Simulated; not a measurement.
Te2Mo:

```
CELL_PARAMETERS angstrom
3.51820 0.00000 0.00000
-1.75910 3.04685 0.00000
0.00000 0.00000 13.97360
ATOMIC_POSITIONS crystal
Te 0.66667 0.33333 0.37900
Te 0.33333 0.66667 0.87900
Te 0.66667 0.33333 0.12100
Te 0.33333 0.66667 0.62100
Mo 0.66667 0.33333 0.75000
Mo 0.33333 0.66667 0.25000
```

- Program: an electronic-structure code
- Task: relaxation of cell and atoms
- Functional: exchange-only PBE
- Potentials or basis: built-in PAW
- Cutoff: 420 eV (not typed: the program's choice for these potentials)
- k mesh: 9 × 9 × 2
- Occupations: fermi-dirac, width 0.05 eV
- Spin: no spin polarisation

At the start: volume 24.96 Å³/atom.

Question: How do energy, volume and symmetry change on relaxing?

Answer: It ends after 18 steps and the volume is 41.80 Å³/atom (+67.4 %); space group P6_3/mmc (No. 194, to 0.05 Å).

The path:
| step | energy change (eV) | largest force (eV/Å) | volume (Å³) |
| --- | --- | --- | --- |
| 1 | 0.0000 | 1.0658 | 149.79 |
| 2 | -1.1557 | 0.9035 | 171.31 |
| 3 | -1.5663 | 0.5152 | 189.96 |
| 4 | -1.7075 | 0.0613 | 195.77 |
| 5 | -1.7450 | 0.0233 | 203.56 |
| 6 | -1.7457 | 0.0030 | 205.06 |
| 7 | -1.7919 | 0.0037 | 205.06 |
| 8 | -1.8143 | 0.0194 | 210.58 |
| 9 | -1.8376 | 0.0275 | 219.44 |
| 10 | -1.8477 | 0.0102 | 228.18 |
| 11 | -1.8479 | 0.0007 | 232.51 |
| 12 | -1.8482 | 0.0061 | 231.27 |
| 13 | -1.8553 | 0.0060 | 231.27 |
| 14 | -1.8581 | 0.0003 | 237.80 |
| 15 | -1.8592 | 0.0206 | 246.08 |
| 16 | -1.8591 | 0.0044 | 249.38 |
| 17 | -1.8589 | 0.0038 | 250.78 |
| 18 | -1.8617 | 0.0040 | 250.78 |

Final structure:
```
Te Mo
1.0
     3.81080    0.00000    0.00000
    -1.90540    3.30025    0.00000
     0.00000    0.00000   19.93997
Te Mo
4 2
Direct
  0.66667 0.33333 0.34166
  0.33333 0.66667 0.84166
  0.66667 0.33333 0.15834
  0.33333 0.66667 0.65834
  0.66667 0.33333 0.75000
  0.33333 0.66667 0.25000
```

Caveat: the volume moved by over 15 %; the plane-wave basis is chosen anew once the cell has moved, so the energies of steps on either side of that aren't comparable; the volume moved by +67 % from the deposited cell, more than functionals usually miss; the PAW data sets come from PBE, with cores solved anew for the run's functional, which leaves a small shift of forces and pressure.

The run behind this (6 atoms in its input) needed 2.3 min (wall time) on 2 threads of Arm Neoverse V1, with a peak memory of 0.69 GiB. The command was `dft run input.yaml --threads 2 --pin off --max-ram 5120MiB --backend cpu --events-out ev --progress --plain --runs-dir out`. The host was shared, and the program was a development build.
